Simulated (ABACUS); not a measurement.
YHg:

```xyz
2
Lattice="3.6800 0.0000 0.0000 0.0000 3.6800 0.0000 0.0000 0.0000 3.6800" Properties=species:S:1:pos:R:3 pbc="T T T"
Hg    0.0000    0.0000    0.0000
Y     1.8400    1.8400    1.8400
```

| Property | Result |
| --- | --- |
| Program | ABACUS 3.10.1 |
| Task | single point |
| Functional | PBE |
| Potentials or basis | PseudoDojo NC SR 0.4.1 PBE standard |
| Cutoff | 993 eV |
| Density cutoff | 3973 eV |
| Basis | plane waves |
| k mesh | 7 × 7 × 7 |
| Occupations | fermi-dirac, width 0.05 eV |
| Spin | no spin polarisation |

On this cell: pressure 2.6 GPa; largest force zero by symmetry; band gap on the k mesh none (metal or under the smearing width).

The same run follows on a disturbed copy (atoms moved at random, drawn with an rms of 0.05 Å):

```
Hg Y
1.0
     3.68000    0.00000    0.00000
     0.00000    3.68000    0.00000
     0.00000    0.00000    3.68000
Hg Y
1 1
Direct
  0.00011 0.01811 0.01007
  0.50608 0.48903 0.51406
```

**Question.** What changes?

**Answer.** The energy (extrapolated to zero smearing) moves by +8.5 meV/atom; pressure 2.8 GPa; largest force 0.303 eV/Å; band gap on the k mesh none (metal or under the smearing width).

Forces on the atoms (eV/Å):
```
Hg   0.063 -0.293  0.042
Y   -0.063  0.293 -0.042
```

Stress tensor (GPa, compression positive):
```
 2.90 -0.09  0.01
-0.09  2.73 -0.06
 0.01 -0.06  2.91
```

Of two timed runs behind this (PBE single point; inputs of 2 atoms), the shorter needed 9.7 s of wall time and the longer 71 s, on 4 MPI ranks of Intel Xeon Platinum 8259CL (Skylake/Cascade Lake). Launch command: `OMP_NUM_THREADS=1 mpirun -np 4 abacus > log`. The hosts were shared with other jobs.
